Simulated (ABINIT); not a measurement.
# SmS (Fm-3m) in ABINIT: notebook

Runs on SmS. Level: LDA. Tasks: relaxation of cell and atoms, single point.

Program: ABINIT 10.8.3 (patched build). These are calculated values, not measurements. Logs are shortened: lines on timing, memory, paths and dates and some standing lists are left out, and cuts for length are marked. The log counts tension as positive stress, the text compression.

### Step 1. The crystal as given

Symmetry: Fm-3m, No. 225, cubic system. The conventional cell has a = 5.880 Å, b = 5.880 Å, c = 5.880 Å, α = 90.00°, β = 90.00°, γ = 90.00°. Sm (site symmetry m-3m) is surrounded by 6 S at 2.94 Å. S (site symmetry m-3m) has 6 Sm at 2.94 Å as nearest neighbours.

### Step 2. Relaxation of cell and atoms, LDA, collinear spin, ferromagnetic start

File run.abi:

```
# Pseudopotentials
pp_dirpath "./"
pseudos "Sm.LDA_PW-JTH.xml, S.LDA_PW-JTH.xml"

# Structure
acell 3*1.0 Angstrom
rprim
     0.0000000000     2.9400000000     2.9400000000
     2.9400000000     0.0000000000     2.9400000000
     2.9400000000     2.9400000000     0.0000000000
ntypat 2
znucl 62 16
natom 2
typat 1 2
chkprim 0
chksymtnons 0
tolsym 1.0e-6
xred
            1/2            1/2            1/2
            0.0            0.0            0.0

# Plane-wave basis
ecut 20.0
pawecutdg 40.0
ecutsm 0.5

# k points
kptopt 1
ngkpt 6 6 6
nshiftk 1
shiftk 0.0 0.0 0.0

# Exchange and correlation
ixc 7

# Bands and occupations
nband 20
occopt 3
tsmear 0.05 eV

# Spin
nsppol 2
spinat
     0.0000000000     0.0000000000     5.0000000000
     0.0000000000     0.0000000000     0.0000000000

# SCF cycle
nstep 80
tolvrs 1.0e-10

# Output
iomode 3
prteig 0
prtebands 0
prtwf 0
prtden 0

# Relaxation
ionmov 2
optcell 2
ntime 50
tolmxf 2.0e-5
dilatmx 1.08
```

Potentials or basis: JTH PAW LDA v2.0.

On the command line:

```sh
$ mpirun --bind-to none -np 4 abinit run.abi > log 2>&1
```

run.abo:

```text
.Version 10.8.3 of ABINIT
 Symmetries : space group Fm -3 m (#225); Bravais cF (face-center cubic)
================================================================================
 Values of the parameters that define the memory need of the present run
     intxc =       0    ionmov =       2      iscf =      17    lmnmax =      32
     lnmax =       8     mgfft =      36  mpssoang =       4    mqgrid =    3001
     natom =       2  nloc_mem =       2    nspden =       2   nspinor =       1
    nsppol =       2      nsym =      48    n1xccc =       1    ntypat =       2
    occopt =       3   xclevel =       1
       mpw =        1873          nfft =       46656          nkpt =          16
Pmy_natom=         1
 PAW method is used; the additional fine FFT grid is defined by:
   mgfftf=        50    nfftf =    125000
================================================================================
================================================================================

--------------------------------------------------------------------------------
------------- Echo of variables that govern the present computation ------------
--------------------------------------------------------------------------------
 -outvars: echo values of preprocessed input variables --------
            acell      1.8897261259E+00  1.8897261259E+00  1.8897261259E+00 Bohr
              amu      1.50360000E+02  3.20660000E+01
          chkprim           0
      chksymtnons           0
          dilatmx      1.08000000E+00
             ecut      2.00000000E+01 Hartree
           ecutsm      5.00000000E-01 Hartree
           ionmov           2
              ixc           7
         kptrlatt        6    0    0      0    6    0      0    0    6
          kptrlen      4.71424822E+01
            natom           2
            nband          20
            ngfft          36      36      36
          ngfftdg          50      50      50
             nkpt          16
           nspden           2
           nsppol           2
            nstep          80
             nsym          48
            ntime          50
           ntypat           2
           occopt           3
          optcell           2
        pawecutdg      4.00000000E+01 Hartree
           prtden           0
        prtebands           0
           prteig           0
            prtwf           0
            rprim      0.0000000000E+00  2.9400000000E+00  2.9400000000E+00
                       2.9400000000E+00  0.0000000000E+00  2.9400000000E+00
                       2.9400000000E+00  2.9400000000E+00  0.0000000000E+00
          spgroup         225
           spinat      0.0000000000E+00  0.0000000000E+00  5.0000000000E+00
                       0.0000000000E+00  0.0000000000E+00  0.0000000000E+00
           tolmxf      2.00000000E-05
           tolsym      1.00000000E-06
           tolvrs      1.00000000E-10
           tsmear      1.83746611E-03 Hartree
            typat      1  2
           useylm           1
           xangst      2.9400000000E+00  2.9400000000E+00  2.9400000000E+00
                       0.0000000000E+00  0.0000000000E+00  0.0000000000E+00
            xcart      5.5557948102E+00  5.5557948102E+00  5.5557948102E+00
                       0.0000000000E+00  0.0000000000E+00  0.0000000000E+00
             xred      5.0000000000E-01  5.0000000000E-01  5.0000000000E-01
                       0.0000000000E+00  0.0000000000E+00  0.0000000000E+00
            znucl       62.00000   16.00000

================================================================================

 chkinp: Checking input parameters for consistency.

================================================================================
== DATASET  1 ==================================================================

--- !DatasetInfo
iteration_state: {dtset: 1, }
dimensions: {natom: 2, nkpt: 16, mband: 20, nsppol: 2, nspinor: 1, nspden: 2, mpw: 1873, }
cutoff_energies: {ecut:  20.0, pawecutdg:  40.0, }
[... 40 lines left out ...]
 length scales=  7.506052235373  7.506052235373  7.506052235373 bohr
              =  3.972031784112  3.972031784112  3.972031784112 angstroms
 Fermi (or HOMO) energy (hartree) =   0.22518   Average Vxc (hartree)=  -0.39718
 Magnetization (Bohr magneton)=  5.76550753E+00
 Total spin up =  1.38827538E+01   Total spin down =  8.11724623E+00
 Eigenvalues (hartree) for nkpt=  16  k points, SPIN UP:
 kpt#   1, nband= 20, wtk=  0.00463, kpt=  0.0000  0.0000  0.0000 (reduced coord)
  -1.24282   -0.48809   -0.48809   -0.48809   -0.28244    0.12197    0.12197    0.12197
   0.21409    0.22313    0.22313    0.22313    0.24378    0.24378    0.24378    0.25315
   0.25315    0.25315    0.29064    0.29064
      occupation numbers for kpt#   1
   1.00000    1.00000    1.00000    1.00000    1.00000    1.00000    1.00000    1.00000
   0.99762    0.75347    0.75347    0.75347    0.00004    0.00004    0.00004    0.00000
   0.00000    0.00000    0.00000    0.00000
 prteigrs : prtvol=0 or 1, do not print more k-points.

 Eigenvalues (hartree) for nkpt=  16  k points, SPIN DOWN:
 kpt#   1, nband= 20, wtk=  0.00463, kpt=  0.0000  0.0000  0.0000 (reduced coord)
  -1.15565   -0.42063   -0.42063   -0.42063   -0.27990    0.13242    0.13242    0.13242
   0.27639    0.27639    0.27639    0.31405    0.31560    0.31560    0.33421    0.36012
   0.36012    0.36012    0.37057    0.37057
      occupation numbers for kpt#   1
   1.00000    1.00000    1.00000    1.00000    1.00000    1.00000    1.00000    1.00000
   0.00000    0.00000    0.00000    0.00000    0.00000    0.00000    0.00000    0.00000
   0.00000    0.00000    0.00000    0.00000
 prteigrs : prtvol=0 or 1, do not print more k-points.

--- !EnergyTerms
iteration_state     : {dtset: 1, itime: 6, icycle: 1, }
comment             : Components of total free energy in Hartree
kinetic             :  1.60504348426269E+01
hartree             :  1.94244458177912E+01
xc                  : -9.59580499046736E+00
Ewald energy        : -7.29149778473828E+01
psp_core            :  5.32685533434292E+00
local_psp           : -4.83390716827172E+01
PAW spherical_terms : -2.72093911168078E+00
internal            : -9.27690576374872E+01
'-kT*entropy'       : -3.48399524888302E-03
total_energy        : -9.27725416327360E+01
total_energy_eV     : -2.52446946338973E+03
...

--- !EnergyTermsDC
iteration_state     : {dtset: 1, itime: 6, icycle: 1, }
comment             : '"Double-counting" decomposition of free energy'
band_energy         : -3.89885142095400E+00
Ewald energy        : -7.29149778473828E+01
psp_core            :  5.32685533434292E+00
xc_dc               : -1.74895956515800E+01
PAW spherical_terms : -3.79248805539134E+00
internal            : -9.27690576409653E+01
'-kT*entropy'       : -3.48399524888302E-03
total_energy_dc     : -9.27725416362142E+01
total_energy_dc_eV  : -2.52446946348438E+03
...

--- !EnergyTermsWithPAWCore
iteration_state     : {dtset: 1, itime: 6, icycle: 1, }
comment             : 'Components of total free energy, including PAW core contributions'
Total energy        : -1.08184828538509E+04
Total energy DC     : -1.08184828538544E+04
Total energy (eV)   : -2.94385915531660E+05
Total energy DC (eV): -2.94385915531755E+05
...

 Cartesian components of stress tensor (hartree/bohr^3)
  sigma(1 1)=  4.72637310E-09  sigma(3 2)=  0.00000000E+00
  sigma(2 2)=  4.72637310E-09  sigma(3 1)=  0.00000000E+00
  sigma(3 3)=  4.72637309E-09  sigma(2 1)=  0.00000000E+00

-Cartesian components of stress tensor (GPa)         [Pressure= -1.3905E-04 GPa]
- sigma(1 1)=  1.39054698E-04  sigma(3 2)=  0.00000000E+00
- sigma(2 2)=  1.39054698E-04  sigma(3 1)=  0.00000000E+00
- sigma(3 3)=  1.39054697E-04  sigma(2 1)=  0.00000000E+00

== END DATASET(S) ==============================================================
================================================================================

 -outvars: echo values of variables after computation  --------
            acell      7.5060522354E+00  7.5060522354E+00  7.5060522354E+00 Bohr
           etotal     -9.2772541636E+01
            fcart     -0.0000000000E+00 -0.0000000000E+00 -0.0000000000E+00
                      -0.0000000000E+00 -0.0000000000E+00 -0.0000000000E+00
            rprim      0.0000000000E+00  7.0710678119E-01  7.0710678119E-01
                       7.0710678119E-01  0.0000000000E+00  7.0710678119E-01
                       7.0710678119E-01  7.0710678119E-01  0.0000000000E+00
           strten      4.7263731019E-09  4.7263731019E-09  4.7263730950E-09
                       0.0000000000E+00  0.0000000000E+00  0.0000000000E+00
           xangst      2.8086506096E+00  2.8086506096E+00  2.8086506096E+00
                       0.0000000000E+00  0.0000000000E+00  0.0000000000E+00
             xred      5.0000000000E-01  5.0000000000E-01  5.0000000000E-01
                       0.0000000000E+00  0.0000000000E+00  0.0000000000E+00
 Calculation completed.
```

Run time: 99 s. Hardware: 4 MPI ranks of Intel Xeon 6975P-C (Granite Rapids), shared host; peak memory 0.64 GiB.

Results:

| Property | Result |
| --- | --- |
| Free energy | -2524.4695 eV |
| Relaxed volume | 22.16 Å³/atom |
| Relaxed cell | a = 3.972 Å, b = 3.972 Å, c = 3.972 Å, α = 60.00°, β = 60.00°, γ = 60.00° |
| Space group after relaxing (to 0.05 Å) | Fm-3m (No. 225) |
| Energy gained by relaxing | 86.4 meV/atom |
| Ionic steps | 6 |
| Pressure after relaxing | 0.0 GPa |
| Band gap on the k mesh | none (metal or under the smearing width) |
| Net moment | 5.77 μB per cell |
| Site moments | Sm +5.52; S -0.06 μB |

The path:
```tsv
step	energy change (eV)	largest force (eV/Å)	pressure (GPa)	volume (Å³)
1	0.0000	0.0000	-7.55	50.82
2	-0.0514	0.0000	-6.58	49.66
3	-0.1672	0.0000	1.80	43.31
4	-0.1726	0.0000	-0.30	44.49
5	-0.1727	0.0000	-0.01	44.32
6	-0.1727	0.0000	0.00	44.31
```

Final structure:
```
Sm S
1.0
     0.00000    2.80865    2.80865
     2.80865    0.00000    2.80865
     2.80865    2.80865    0.00000
Sm S
1 1
Direct
  0.50000 0.50000 0.50000
  0.00000 0.00000 0.00000
```

Caveat: the magnetic or orbital state may not be the lowest; spin-orbit coupling is left out, which moves the levels of the heavy elements; the volume moved by -13 % from the deposited cell, more than functionals usually miss; without U or exact exchange the f levels are misplaced, which can close gaps and shift moments and volumes.

### Step 3. Single point, LDA, collinear spin, ferromagnetic start (cell relaxed)

File run.abi:

```
# Pseudopotentials
pp_dirpath "./"
pseudos "Sm.LDA_PW-JTH.xml, S.LDA_PW-JTH.xml"

# Structure
acell 3*1.0 Angstrom
rprim
     0.0000000000     2.8086506100     2.8086506100
     2.8086506100     0.0000000000     2.8086506100
     2.8086506100     2.8086506100     0.0000000000
ntypat 2
znucl 62 16
natom 2
typat 1 2
xcart
     5.3075804327     5.3075804327     5.3075804327
     0.0000000000     0.0000000000     0.0000000000
chkprim 0
chksymtnons 0
tolsym 1.0e-6

# Plane-wave basis
ecut 544.227725 eV
pawecutdg 40.0

# k points
kptopt 1
ngkpt 6 6 6
nshiftk 1
shiftk 0.0 0.0 0.0

# Exchange and correlation
ixc 7

# Bands and occupations
nband 20
occopt 3
tsmear 0.00183747

# Spin
nsppol 2
spinat
     0.0000000000     0.0000000000     5.0000000000
     0.0000000000     0.0000000000     0.0000000000

# SCF cycle
nstep 100
tolvrs 1.0e-9

# Output
iomode 3
prtwf 0
prtden 0
prteig 0
prtebands 0
enunit 2
```

Potentials or basis: JTH PAW LDA v2.0.

On the command line:

```sh
$ mpirun --bind-to none -np 4 abinit run.abi > log 2>&1
```

Wall time 18 s (4 MPI ranks of Intel Xeon 6975P-C (Granite Rapids), shared host); peak memory 0.48 GiB.

Results (log left out):

| Item | Value |
| --- | --- |
| Free energy | -2524.4697 eV |
| Pressure | 0.0 GPa |
| Band gap on the k mesh | none (metal or under the smearing width) |
| Net moment | 5.77 μB per cell |
| Site moments | Sm +5.51; S -0.06 μB |
| Valence electrons inside the program's atomic spheres | Sm 13.53; S 3.62 |

Levels at points of the mesh, in eV from the Fermi level:
Spin up:
```tsv
k point	band 11	band 12	band 13	band 14	band 15	band 16	band 17	band 18
(0.00, 0.00, 0.00)	-0.06	-0.06	0.51	0.51	0.51	0.76	0.76	0.76
(0.50, 0.00, 0.00)	-0.28	-0.12	-0.12	-0.05	-0.05	3.71	3.73	4.03
(0.50, 0.50, 0.00)	-0.18	-0.15	-0.15	-0.06	0.25	0.25	3.18	4.42
```
Spin down:
| k point | band 4 | band 5 | band 6 | band 7 | band 8 | band 9 | band 10 | band 11 | band 12 | band 13 |
| --- | --- | --- | --- | --- | --- | --- | --- | --- | --- | --- |
| (0.00, 0.00, 0.00) | -17.57 | -13.74 | -2.52 | -2.52 | -2.52 | 1.39 | 1.39 | 1.39 | 2.42 | 2.46 |
| (0.50, 0.00, 0.00) | -17.63 | -12.06 | -5.62 | -4.13 | -4.13 | 2.46 | 3.14 | 3.14 | 3.45 | 3.45 |
| (0.50, 0.50, 0.00) | -17.82 | -13.38 | -3.46 | -2.76 | -2.76 | -0.92 | 3.30 | 3.37 | 3.45 | 3.45 |

Caveat: the magnetic or orbital state may not be the lowest; spin-orbit coupling is left out, which moves the levels of the heavy elements; without U or exact exchange the f levels are misplaced, which can close gaps and shift moments and volumes. The state reached can hang on the start; a lower one may exist.

### Step 4. Relaxation of cell and atoms, LDA, collinear spin, ferromagnetic start

File run.abi:

```
# Pseudopotentials
pp_dirpath "./"
pseudos "Sm.LDA_PW-JTH.xml, S.LDA_PW-JTH.xml"

# Structure
acell 4.1577878734 4.1577878734 4.1577878734 Angstrom
rprim
     0.0000000000     0.7071067812     0.7071067812
     0.7071067812     0.0000000000     0.7071067812
     0.7071067812     0.7071067812     0.0000000000
ntypat 2
znucl 62 16
natom 2
typat 1 2
chkprim 0
chksymtnons 0
tolsym 1.0e-6
xred
            1/2            1/2            1/2
            0.0            0.0            0.0

# Plane-wave basis
ecut 20.0
pawecutdg 40.0
ecutsm 0.5

# k points
kptopt 1
ngkpt 6 6 6
nshiftk 1
shiftk 0.0 0.0 0.0

# Exchange and correlation
ixc 7

# Bands and occupations
nband 20
occopt 3
tsmear 0.05 eV

# Spin
nsppol 2
spinat
     0.0000000000     0.0000000000     5.0000000000
     0.0000000000     0.0000000000     0.0000000000

# SCF cycle
nstep 80
tolvrs 1.0e-10

# Output
iomode 3
prteig 0
prtebands 0
prtwf 0
prtden 0

# Relaxation
ionmov 2
optcell 2
ntime 50
tolmxf 2.0e-5
dilatmx 1.08
```

On the command line:

```sh
$ mpirun --bind-to none -np 4 abinit run.abi > log 2>&1
```

Wall time 82 s (4 MPI ranks of Intel Xeon 6975P-C (Granite Rapids), shared host); peak memory 0.64 GiB.

The run converged. Its results:

| Item | Value |
| --- | --- |
| Free energy | -2524.4695 eV |
| Relaxed volume | 22.16 Å³/atom |
| Relaxed cell | a = 3.972 Å, b = 3.972 Å, c = 3.972 Å, α = 60.00°, β = 60.00°, γ = 60.00° |
| Space group after relaxing (to 0.05 Å) | Fm-3m (No. 225) |
| Energy gained by relaxing | 86.4 meV/atom |
| Ionic steps | 6 |
| Pressure after relaxing | 0.0 GPa |
| Band gap on the k mesh | none (metal or under the smearing width) |
| Net moment | 5.77 μB per cell |
| Site moments | Sm +5.52; S -0.06 μB |

The path:
| step | energy change (eV) | largest force (eV/Å) | pressure (GPa) | volume (Å³) |
| --- | --- | --- | --- | --- |
| 1 | 0.0000 | 0.0000 | -7.55 | 50.82 |
| 2 | -0.0514 | 0.0000 | -6.58 | 49.66 |
| 3 | -0.1672 | 0.0000 | 1.80 | 43.31 |
| 4 | -0.1726 | 0.0000 | -0.30 | 44.49 |
| 5 | -0.1727 | 0.0000 | -0.01 | 44.32 |
| 6 | -0.1727 | 0.0000 | 0.00 | 44.31 |

Final structure:
```xyz
2
Lattice="0.0000 2.8087 2.8087 2.8087 0.0000 2.8087 2.8087 2.8087 0.0000" Properties=species:S:1:pos:R:3 pbc="T T T"
Sm    2.8087    2.8087    2.8087
S     0.0000    0.0000    0.0000
```

Caveat: the magnetic or orbital state may not be the lowest; spin-orbit coupling is left out, which moves the levels of the heavy elements; the volume moved by -13 % from the deposited cell, more than functionals usually miss; without U or exact exchange the f levels are misplaced, which can close gaps and shift moments and volumes. Zero-point motion and thermal expansion aren't in these numbers.

### Step 5. Single point, LDA, collinear spin, ferromagnetic start (cell relaxed)

File run.abi:

```
# Pseudopotentials
pp_dirpath "./"
pseudos "Sm.LDA_PW-JTH.xml, S.LDA_PW-JTH.xml"

# Structure
acell 3.9720314311 3.9720314311 3.9720314311 Angstrom
rprim
     0.0000000000     0.7071067812     0.7071067812
     0.7071067812     0.0000000000     0.7071067812
     0.7071067812     0.7071067812     0.0000000000
ntypat 2
znucl 62 16
natom 2
typat 1 2
xred
     0.5000000000     0.5000000000     0.5000000000
     0.0000000000     0.0000000000     0.0000000000
chkprim 0
chksymtnons 0
tolsym 1.0e-6

# Plane-wave basis
ecut 20.0
pawecutdg 40.0

# k points
kptopt 1
ngkpt 6 6 6
nshiftk 1
shiftk 0.0 0.0 0.0

# Exchange and correlation
ixc 7

# Bands and occupations
nband 20
occopt 3
tsmear 0.00183747

# Spin
nsppol 2
spinat
     0.0000000000     0.0000000000     5.0000000000
     0.0000000000     0.0000000000     0.0000000000

# SCF cycle
nstep 100
tolvrs 1.0e-9

# Output
iomode 3
prtwf 0
prteig 0
prtebands 0
prtvol 2
prtden 1
prtvha 1
prtvclmb 1
prtpot 1
```

On the command line:

```sh
$ mpirun --bind-to none -np 4 abinit run.abi > log 2>&1
```

Wall time 14 s (4 MPI ranks of Intel Xeon 6975P-C (Granite Rapids), shared host); peak memory 0.52 GiB.

It converged, with:

```yaml
Free_energy: -2524.4697 eV
Pressure: 0.0 GPa
Band_gap_on_the_k_mesh: none (metal or under the smearing width)
Net_moment: 5.77 μB per cell
Site_moments: Sm +5.51; S -0.06 μB
Valence_electrons_inside_the_program's_atomic_spheres: Sm 13.53; S 3.62
```

Levels at points of the mesh, in eV from the Fermi level:
Spin up:
| k point | band 11 | band 12 | band 13 | band 14 | band 15 | band 16 | band 17 | band 18 |
| --- | --- | --- | --- | --- | --- | --- | --- | --- |
| (0.00, 0.00, 0.00) | -0.06 | -0.06 | 0.51 | 0.51 | 0.51 | 0.76 | 0.76 | 0.76 |
| (0.50, 0.00, 0.00) | -0.28 | -0.12 | -0.12 | -0.05 | -0.05 | 3.71 | 3.73 | 4.03 |
| (0.50, 0.50, 0.00) | -0.18 | -0.15 | -0.15 | -0.06 | 0.25 | 0.25 | 3.18 | 4.42 |
Spin down:
```
           k point  band 4  band 5  band 6  band 7  band 8  band 9  band 10  band 11  band 12  band 13
(0.00, 0.00, 0.00)  -17.57  -13.74   -2.52   -2.52   -2.52    1.39     1.39     1.39     2.42     2.46
(0.50, 0.00, 0.00)  -17.63  -12.06   -5.62   -4.13   -4.13    2.46     3.14     3.14     3.45     3.45
(0.50, 0.50, 0.00)  -17.82  -13.38   -3.46   -2.76   -2.76   -0.92     3.30     3.37     3.45     3.45
```

Caveat: the magnetic or orbital state may not be the lowest; spin-orbit coupling is left out, which moves the levels of the heavy elements; without U or exact exchange the f levels are misplaced, which can close gaps and shift moments and volumes. The state reached can hang on the start; a lower one may exist.
